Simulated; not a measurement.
Input deck for the program, then the block of the output on the nuclei.

The start is a COD entry.

```yaml
crystal:
  lattice:
    - [7.4650001562, 0.0, 0.0]
    - [-3.7325000781, 6.4648797745, 0.0]
    - [0.0, 0.0, 5.162]
  atoms:
    - { symbol: Ti, position: [0.3333333333, 0.6666666667, 0.0] }
    - { symbol: Ti, position: [0.6666666667, 0.3333333333, 0.5] }
    - { symbol: Ti, position: [0.6666666667, 0.3333333333, 0.0] }
    - { symbol: Ti, position: [0.3333333333, 0.6666666667, 0.5] }
    - { symbol: Ti, position: [0.23, 0.0, 0.25] }
    - { symbol: Ti, position: [0.23, 0.23, 0.75] }
    - { symbol: Ti, position: [0.0, 0.23, 0.25] }
    - { symbol: Ti, position: [0.77, 0.0, 0.75] }
    - { symbol: Ti, position: [0.77, 0.77, 0.25] }
    - { symbol: Ti, position: [0.0, 0.77, 0.75] }
    - { symbol: Si, position: [0.6, 0.0, 0.25] }
    - { symbol: Si, position: [0.6, 0.6, 0.75] }
    - { symbol: Si, position: [0.0, 0.6, 0.25] }
    - { symbol: Si, position: [0.4, 0.0, 0.75] }
    - { symbol: Si, position: [0.4, 0.4, 0.25] }
    - { symbol: Si, position: [0.0, 0.4, 0.75] }
kpoints:
  mp_grid: { grid: [5, 5, 7] }
scf:
  occupations: { method: fermi_dirac, width: 0.05 }
hamiltonian:
  xc: pbe
  pseudopotentials: { kind: paw, frozen_core: stored }
output:
  forces: true
  stress: true
  populations: true
  efg: { quadrupole_moments_barn: { Ti: 0.247 } }
relax:
  f_tol: 0.02
  max_steps: 60
```

```sh
dft run input.yaml --threads 1 --pin off --max-ram 3072MiB --backend cpu --events-out ev --progress --plain --runs-dir out
```

The run relaxes the ions first, and the block belongs to the relaxed positions.

Of the output, the block on the nuclei alone is shown; the set-up, the SCF iterations, energies, forces and stress are cut. One atom of each set with nearly equal values is shown.

```
--- PAW observables at the nuclei: V_zz in 10²¹ V/m², potentials from the cell's mean, atoms counted from 1 ---
  atom   1  Ti V_zz =    -1.307739   η = 0.0000   by run symmetry: allowed   C_q = -7.8104 MHz
            electrostatic potential = -2531.507473 V   contact ρ = none
  atom   5  Ti V_zz =    -3.659858   η = 0.2089   by run symmetry: allowed   C_q = -21.8583 MHz
            electrostatic potential = -2530.754957 V   contact ρ = none
  atom  11  Si V_zz =    +3.166565   η = 0.6193   by run symmetry: allowed
            electrostatic potential = -1365.185943 V   contact ρ = none
```

The relaxation (5 steps) took 2.3 min of wall time (2.2 min of CPU time) and 0.77 GiB at its peak, on 1 thread of Intel Xeon Platinum 8488C (Sapphire Rapids) (x86_64; 16 cores open to the job, memory cap 3.0 GiB, no GPU), a shared host with a load of 0.3 a core.

With no gap above 0.1 eV, as in a metal, the gradients converge slowly in k; expect changes of a tenth or more on a denser mesh.
